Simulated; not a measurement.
SrFe2As2:

```
CELL_PARAMETERS angstrom
0.00000 2.78915 6.14825
2.75875 0.00000 6.14825
2.75875 2.78915 0.00000
ATOMIC_POSITIONS crystal
Sr 0.00000 0.00000 0.00000
As 0.63880 0.63880 0.36120
As 0.36120 0.36120 0.63880
Fe 0.25000 0.25000 0.25000
Fe 0.75000 0.75000 0.75000
```

Program: an electronic-structure code. Alike in all runs: task single point; level PBEsol; potentials or basis built-in PAW; cell as given; k mesh 7 × 7 × 7; cutoff (eV) 420; smearing fermi-dirac 0.05 eV. Hardware: 2 threads of Intel(R) Xeon(R) 6975P-C (Granite Rapids), with other jobs on the host.

**Question.** Order these runs on this cell by their wall time, lowest first.
A. spin collinear, ferromagnetic start
B. spin off
C. spin collinear, antiferromagnetic start

**Answer.** B (7.5 s), C (24 s), A (100 s).

Caveats: the starting moments weren't kept (some runs).
